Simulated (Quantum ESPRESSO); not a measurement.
The system is EuCoO3.

```xyz
5
Lattice="3.7701 0.0000 0.0000 0.0000 3.7701 0.0000 0.0000 0.0000 3.7701" Properties=species:S:1:pos:R:3 pbc="T T T"
Eu    1.8851    1.8851    1.8851
Co    0.0000    0.0000    0.0000
O     0.0000    0.0000    1.8851
O     0.0000    1.8851    0.0000
O     1.8851    0.0000    0.0000
```

The cell comes from a database or a generator and needn't be the stable form of this composition.

| Property | Result |
| --- | --- |
| Program | Quantum ESPRESSO 7.5 |
| Task | single point |
| Functional | PBE |
| Potentials or basis | SSSP 1.3 efficiency PBE |
| Cutoff | 748 eV |
| Density cutoff | 5987 eV |
| k mesh | 7 × 7 × 7 |
| Occupations | fermi-dirac, width 0.05 eV |
| Spin | collinear spin, ferromagnetic start |
| Starting moments | [7.0, 2.0, 0.0, 0.0, 0.0] μB |

On this cell: pressure 2.9 GPa; largest force zero by symmetry; net moment 7.87 μB per cell; site moments Eu +6.30; Co +1.28; O +0.01 μB; band gap on the k mesh none (metal or under the smearing width).

The same run follows on a disturbed copy (atoms moved at random, drawn with an rms of 0.05 Å):

```
CELL_PARAMETERS angstrom
3.77012 0.00000 0.00000
0.00000 3.77012 0.00000
0.00000 0.00000 3.77012
ATOMIC_POSITIONS crystal
Eu 0.49437 0.49765 0.48682
Co 0.99892 0.00510 0.99586
O 0.99575 0.99256 0.50186
O 0.01047 0.49722 0.99463
O 0.50621 0.00474 0.98711
```

What changes?

The energy (extrapolated to zero smearing) moves by +5.0 meV/atom; pressure 3.2 GPa; largest force 0.565 eV/Å; net moment 7.87 μB per cell; site moments Eu +6.28; Co +1.27; O +0.01 μB; band gap on the k mesh none (metal or under the smearing width).

Forces in eV/Å, atoms in the order of the input:
```
Eu   0.061  0.078  0.127
Co   0.256 -0.411  0.157
O    0.089  0.015 -0.558
O    0.007  0.369  0.116
O   -0.413 -0.051  0.158
```

Stress tensor (GPa, compression positive):
```
 3.27 -0.03  0.02
-0.03  3.13  0.02
 0.02  0.02  3.07
```

Caveats: spin-orbit coupling is left out, which moves the levels of the heavy elements; without U or exact exchange the f levels are misplaced, which can close gaps and shift moments and volumes.

Run times: of two timed runs behind this (PBE single point; inputs of 5 atoms), the shorter took 2.4 min of wall time and the longer 8.3 min, on one thread of AMD EPYC 9R45 (Zen 5). Launch command of the longer: `OMP_NUM_THREADS=1 pw.x -in pw.in > pw.out`. The hosts were shared with other jobs, which can slow a run.
